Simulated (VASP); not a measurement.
# NaH: density of states

NaH, Fm-3m (no. 225), 2 atoms in the cell. PBE; PAW potentials Na_pv, H (PBE set).

## Input

INCAR.step1:
```
SYSTEM = NaH
ALGO = Normal
EDIFF = 1E-6
EFERMI = MIDGAP
ENCUT = 520
GGA = PE
GGA_COMPAT = .False.
ISMEAR = 0
LASPH = .True.
LCHARG = .True.
LREAL = .False.
LWAVE = .False.
NBANDS = 20
NELM = 120
PREC = Accurate
SIGMA = 0.03
```

INCAR.step2, as INCAR.step1 but for:
```
- ISMEAR = 0
- LCHARG = .True.
- SIGMA = 0.03
+ EMAX = 8.6508
+ EMIN = -16.3492
+ ICHARG = 11
+ ISMEAR = -5
+ LCHARG = .False.
+ LORBIT = 11
+ NEDOS = 4001
```

KPOINTS.step1:
```
k-points
0
Gamma
  8 8 8
```

KPOINTS.step2:
```
Automatic mesh
0
Gamma
  23 23 23
  0 0 0
```

POSCAR:
```
NaH
1.0
    0.0000000000      2.4400000000      2.4400000000
    2.4400000000      0.0000000000      2.4400000000
    2.4400000000      2.4400000000      0.0000000000
Na H
1 1
Direct
    0.0000000000      0.0000000000      0.0000000000
    0.5000000000      0.5000000000      0.5000000000
```

Commands (each step's output is kept before the next begins):
```
cat potpaw_PBE.64/Na_pv/POTCAR potpaw_PBE.64/H/POTCAR > POTCAR
cp INCAR.step1 INCAR
cp KPOINTS.step1 KPOINTS
mpirun -np 1 vasp_std > vasp.out
cp INCAR.step2 INCAR
cp KPOINTS.step2 KPOINTS
mpirun -np 1 vasp_std > vasp.out
```

## Result

- Gap on the mesh (eV): 3.758
- Fermi level (eV): 0.664

VASP 6.6.1 took 70 s on 1 core (Intel Xeon 6975P-C (Granite Rapids)), a shared host.
